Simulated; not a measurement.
## KTaF₆: do the settings matter for the field gradients?

This input was run with an electronic-structure code:

```yaml
crystal:
  lattice:
    - [5.23204478, 0.0, 0.0]
    - [0.0, 5.23204478, 0.0]
    - [0.0, 0.0, 9.65227605]
  atoms:
    - { symbol: K, position: [0.0, 0.0, 0.0] }
    - { symbol: K, position: [0.0, 0.0, 0.5] }
    - { symbol: Ta, position: [0.5, 0.5, 0.25] }
    - { symbol: Ta, position: [0.5, 0.5, 0.75] }
    - { symbol: F, position: [0.24046064, 0.24046064, 0.25] }
    - { symbol: F, position: [0.75953936, 0.75953936, 0.25] }
    - { symbol: F, position: [0.24046064, 0.75953936, 0.75] }
    - { symbol: F, position: [0.75953936, 0.24046064, 0.75] }
    - { symbol: F, position: [0.31543941, 0.68226071, 0.11088342] }
    - { symbol: F, position: [0.68456059, 0.31773929, 0.11088342] }
    - { symbol: F, position: [0.68226071, 0.68456059, 0.88911658] }
    - { symbol: F, position: [0.31543941, 0.31773929, 0.61088342] }
    - { symbol: F, position: [0.31773929, 0.31543941, 0.88911658] }
    - { symbol: F, position: [0.68456059, 0.68226071, 0.61088342] }
    - { symbol: F, position: [0.68226071, 0.31543941, 0.38911658] }
    - { symbol: F, position: [0.31773929, 0.68456059, 0.38911658] }
  symmetry: { detect: false }
kpoints:
  mp_grid: { grid: [4, 4, 2] }
scf:
  occupations: { method: fermi_dirac, width: 0.02 }
hamiltonian:
  xc: pbe
  pseudopotentials: { kind: paw, frozen_core: stored }
output:
  forces: true
  stress: true
  populations: true
  efg: { quadrupole_moments_barn: { K: 0.0603, Ta: 3.17 } }
total_charge: -1
```

It converged. Of its output the block on the nuclei alone is shown, without the SCF iterations, energies, forces and stress (one atom of each set):

```
--- PAW observables at the nuclei: V_zz in 10²¹ V/m², potentials from the cell's mean, atoms counted from 1 ---
  atom   1  K  V_zz =    +0.683271   η = 0.0000   by run symmetry: not_imposed   C_q = +0.9962 MHz
            electrostatic potential = -2064.351103 V   contact ρ = none
  atom   3  Ta V_zz =    +0.921085   η = 0.8561   by run symmetry: not_imposed   C_q = +70.6014 MHz
            electrostatic potential = -14480.643945 V   contact ρ = none
  atom   5  F  V_zz =    +4.126353   η = 0.2096   by run symmetry: not_imposed
            electrostatic potential = -735.361709 V   contact ρ = none
  atom   9  F  V_zz =    +4.457060   η = 0.0870   by run symmetry: not_imposed
            electrostatic potential = -735.350946 V   contact ρ = none
```

Problem. Can these gradients be trusted, and how do they compare with a run on standard settings?

Solution. Only as results of these settings. Against the standard input the change is `crystal.symmetry`: not typed → {detect: false}; `total_charge`: not typed → -1. A site carries the number of its first atom; V_zz in 10²¹ V/m².

```
site  V_zz standard  η standard  V_zz here  η here
   K           0.65        0.00       0.68    0.00
  Ta          -3.28        0.81       0.92    0.86
  F5           4.16        0.29       4.13    0.21
  F9           4.44        0.13       4.46    0.09
```

The largest change of V_zz along a kept axis is on F5, from 4.16 to 4.13. The whole tensor moves most on Ta, by 3.22 along its most changed direction. In per cent, |V_zz| changes by -1 to 0 on F (all sites that start above 2, bar those whose gradient vanishes or changes sign or whose main axis turns by over 40°). On Ta the largest principal value lies along another axis in the second run, so the two V_zz can't be compared directly. The changed cell holds a charge of -1 on a uniform background, so it isn't the neutral crystal. It has an odd number of electrons and no spin polarisation, so the extra carrier is shared by both spins and spread out, where a real one carries spin and can localise. At these positions the changed run has forces up to 1.2 eV/Å, so its atoms aren't at their own equilibrium. The gap no longer holds the Fermi energy in the changed run, so its gradients also hang on the k-mesh and the smearing. SCF iterations: 7 and 16.

On the reference run: Without spin–orbit coupling the gradients at and beside Ta can be off by some per cent, at some sites by more.

Time and hardware: of two timed runs behind this (inputs of 16 atoms), the shorter took 14 s of wall time and the longer 36 s, on one thread of Intel Xeon Platinum 8488C (Sapphire Rapids). Launch command: `dft run input.yaml --threads 1 --pin off --max-ram 3072MiB --backend cpu --events-out ev --progress --plain --runs-dir out`. The hosts were shared, so the times are rough. The program was a development build.
